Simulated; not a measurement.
Input for the program (plane-wave DFT, PAW):

```yaml
crystal:
  lattice:
    - [4.314, 0.0, 0.0]
    - [-2.157, 3.7360335919, 0.0]
    - [0.0, 0.0, 5.512]
  atoms:
    - { symbol: Sn, position: [0.3333333333, 0.6666666667, 0.25] }
    - { symbol: Sn, position: [0.6666666667, 0.3333333333, 0.75] }
    - { symbol: Au, position: [0.0, 0.0, 0.0] }
    - { symbol: Au, position: [0.0, 0.0, 0.5] }
basis:
  ecutwfc: 420
kpoints:
  mp_grid: { grid: [6, 6, 4] }
hamiltonian:
  xc: pbe
scf:
  occupations: { method: gaussian, width: 0.1 }
output:
  forces: true
  stress: true
  eigenvalues: true
```

Command:
```bash
dft run input.yaml --threads 1 --pin off --max-ram 2560MiB --backend cpu --events-out ev --progress --plain --runs-dir out
```

Method: DFT PBE, scalar-relativistic, plane waves, PAW.

Abridged output:

```
Pseudopotentials: kind: paw
Pseudopotential: Sn, paw, valence charge 14, recommended cutoff 420 eV (normal)
Pseudopotential: Au, paw, valence charge 19, recommended cutoff 420 eV (normal)
Functional definition: PBE
Crystal: 4 atoms, lattice volume = 88.838 Å³
Basis set: ecut = 420 eV, 1753 PW (Γ), exchange–correlation on 60×60×80 points (8 copies of the dense FFT grid, shifted against one another)
Bands: 40, of which v1, the nominal top of the filled ones, is band 33 counted from 1 (32 counted from 0)
Symmetry: 24 space group operations
Space group: P63/mmc (ITA 194), of the structure as read, at distance tolerance 4.5e-5 Å
k-points: 21 of 144
Initial density: superposition of atomic densities (neutral atoms: chi_scale 0, normalization atom), corrected by the library's trained network
Initial wavefunctions: pseudopotential atomic-orbital guess
Functional: x = pbe(κ = 0.804, μ = 0.21951497), c = pbe(β = 0.06672455)
SCF iter   1: F=—  HF=-38347.681964 eV  |F-HF|=—  |Δ(HF+E_count)|=         —  Δρ=1.52e-3  dr2=1.02e-3  ethr=1.77e-3  ⟨swp⟩=6.6  Hψ=3386  notcnv=0  defer=3
SCF iter   2: F=—  HF=-38347.683172 eV  |F-HF|=—  |Δ(HF+E_count)|=   1.21e-3  Δρ=6.64e-4  dr2=3.59e-4  ethr=1.54e-6  ⟨swp⟩=2.9  Hψ=1752  notcnv=0  defer=6
SCF iter   3: F=—  HF=-38347.683094 eV  |F-HF|=—  |Δ(HF+E_count)|=   7.73e-5  Δρ=2.87e-4  dr2=7.94e-5  ethr=5.45e-7  ⟨swp⟩=2.0  Hψ=1484  notcnv=0  defer=2
automatic band count: iteration 3 solves 39 bands in place of 40: the levels show a gap, and the empty bands left out lie too high to hold charge; the band table lists the bands solved (type scf.n_extra_bands for more)
SCF iter   4: F=—  HF=-38347.683088 eV  |F-HF|=—  |Δ(HF+E_count)|=   6.21e-6  Δρ=6.67e-5  dr2=4.01e-6  ethr=1.20e-7  ⟨swp⟩=2.0  Hψ=1041  notcnv=0  defer=2
SCF iter   5: F=-38347.683088 eV  HF=-38347.683088 eV  |F-HF|=4.08e-8  |Δ(HF+E_count)|=   3.51e-7  Δρ=1.07e-5  dr2=8.65e-8  ethr=6.07e-9  ⟨swp⟩=2.0  Hψ=1144  notcnv=0  defer=2
SCF iter   6: F=-38347.683088 eV  HF=-38347.683088 eV  |F-HF|=4.00e-10  |Δ(HF+E_count)|=   1.25e-8  Δρ=1.89e-6  dr2=2.07e-9  ethr=1.31e-10  ⟨swp⟩=6.2  Hψ=3490  notcnv=0
SCF 1 converged in 6 iterations: F = -38347.683088 eV  dr2 = 2.07e-9
SCF converged after 6 iterations
Free energy (F): -38347.683088 eV
Harris-Foulkes:  -38347.683088 eV  (|F-HF|=4.00e-10)
Internal energy: -38347.675925 eV  (E = F + TS)
E sigma→0 (E₀):  -38347.679506 eV
Entropy (-TS):   -0.007163 eV (-1.791 meV/atom)
Fermi energy:    14.764323 eV
--- Per-component energies (eV) ---
  E_band       = -730.356689
  E_kinetic    = 1585.624959
  E_local      = -6244.008405  (includes V_loc(G=0)·N_el)
  E_nonlocal   = 80.182564
  E_hartree    = 3014.049793
  E_xc         = -1223.285623
  E_vxc        = -745.669343  (∫ρ·V_xc dr)
  E_paw        = -27686.326578  (= ΣΔE_a)
  E_vpaw       = -1434.590308  (= ΣTr[D̂ρ^β])
  E_aug_tail   = 0.002736  (compensation charges beyond the density's cutoff)
  E_ewald      = -7873.915370
  E_smearing   = -0.007163  (= −TS)
--- Forces (eV/Å), atoms counted from 1 ---
  atom   1  Sn     0.00000000     0.00000000     0.00000000
  atom   2  Sn     0.00000000     0.00000000     0.00000000
  atom   3  Au     0.00000000     0.00000000     0.00000000
  atom   4  Au     0.00000000     0.00000000     0.00000000
--- Stress (GPa, compression-positive) ---
        5.904556       0.000000       0.000000
        0.000000       5.904556       0.000000
        0.000000       0.000000       7.781601
  P = ⅓ Tr σ = 6.5302 GPa (65.302 kbar)
--- Band table (eV; the first three rows and the last of 21) ---
  k-point 0: bands = ["-91.6406", "-91.6324", "-43.1907", "-43.0707", "-43.0707", "-43.0529", "-43.0529", "-42.9942", "-6.9262", "-6.9262", "-6.9121", "-6.9121", "-6.9045", "-6.9045", "-6.8848", "-6.8671", "-6.8595", "-6.8595", "3.6640", "7.9033", "8.2643", "8.3957", "8.3957", "8.4444", "9.2288", "9.2288", "9.9234", "9.9234", "10.8999", "10.8999", "13.8611", "15.6120", "15.6120", "17.6404", "17.8377", "18.0980", "18.0980", "18.9274", "20.6546"]
  k-point 1: bands = ["-91.6394", "-91.6336", "-43.1622", "-43.0681", "-43.0681", "-43.0555", "-43.0555", "-43.0233", "-6.9247", "-6.9247", "-6.9144", "-6.9144", "-6.8974", "-6.8974", "-6.8819", "-6.8693", "-6.8659", "-6.8659", "4.0118", "6.5232", "8.3025", "8.6172", "8.6172", "9.3790", "9.3790", "9.7229", "9.7229", "9.7516", "10.4780", "10.4780", "13.6843", "16.2187", "16.2187", "16.7917", "17.9718", "17.9718", "18.4082", "19.1041", "20.5058"]
  k-point 2: bands = ["-91.6365", "-91.6365", "-43.0930", "-43.0930", "-43.0618", "-43.0618", "-43.0618", "-43.0618", "-6.9199", "-6.9199", "-6.9199", "-6.9199", "-6.8815", "-6.8815", "-6.8815", "-6.8815", "-6.8752", "-6.8752", "5.0054", "5.0054", "9.1806", "9.1806", "9.1806", "9.1806", "9.2995", "9.2995", "9.8092", "9.8092", "9.8092", "9.8092", "14.8769", "14.8769", "17.3328", "17.3328", "17.3328", "17.3328", "19.4850", "19.4850", "20.5379"]
  k-point 20: bands = ["-91.6365", "-91.6365", "-43.0930", "-43.0930", "-43.0623", "-43.0623", "-43.0621", "-43.0621", "-6.9051", "-6.9051", "-6.9006", "-6.9006", "-6.9004", "-6.9004", "-6.8967", "-6.8967", "-6.8557", "-6.8557", "6.5321", "6.5321", "8.8915", "8.8915", "9.0960", "9.0960", "9.4675", "9.4675", "9.8992", "9.8992", "9.9587", "9.9587", "11.4382", "11.4382", "12.4307", "12.4307", "19.8306", "19.8306", "20.7248", "20.7248", "21.6758"]
```

The calculation finished and met its thresholds.

It took 3.9 s on 1 thread of AMD EPYC 7R43 64-Core Processor (Zen 3) (shared host), peak memory 0.43 GiB.

The k mesh is coarse. Spin–orbit coupling is left out, which can shift energies with elements as heavy as these.